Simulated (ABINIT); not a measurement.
The system is TiZn.

```
Zn Ti
1.0
     3.12375    0.00000    0.00000
     0.00000    3.12375    0.00000
     0.00000    0.00000    3.12375
Zn Ti
1 1
Direct
  0.00000 0.00000 0.00000
  0.50000 0.50000 0.50000
```

The cell comes from a database or a generator and needn't be the stable form of this composition.

```yaml
Program: ABINIT 10.8.3 (patched build)
Task: single point
Functional: PBE
Potentials_or_basis: JTH PAW PBE v2.0
Cutoff: 599 eV
k_mesh: 9 × 9 × 9
Occupations: fermi-dirac, width 0.05 eV
Spin: no spin polarisation
```

On this cell: pressure 2.4 GPa; largest force zero by symmetry.

The same run follows on a disturbed copy (atoms moved at random, drawn with an rms of 0.05 Å):

```
Zn Ti
1.0
     3.12375    0.00000    0.00000
     0.00000    3.12375    0.00000
     0.00000    0.00000    3.12375
Zn Ti
1 1
Direct
  0.00299 0.01861 0.98731
  0.51626 0.50351 0.50206
```

Q: What does the disturbed cell give?

A: The energy moves by +8.1 meV/atom; pressure 2.7 GPa; largest force 0.427 eV/Å.

Forces in eV/Å, atoms in the order of the input:
```
Zn   0.230 -0.259  0.251
Ti  -0.230  0.259 -0.251
```

Stress tensor (GPa, compression positive):
```
 2.64 -0.13  0.14
-0.13  2.67 -0.16
 0.14 -0.16  2.68
```

Of two timed runs behind this (PBE single point; inputs of 2 atoms), the shorter took 36 s of wall time and the longer 4 min, on one thread of Arm Neoverse V1. Launch command: `abinit run.abi > log 2>&1`. The hosts were shared with other jobs, which can slow a run.
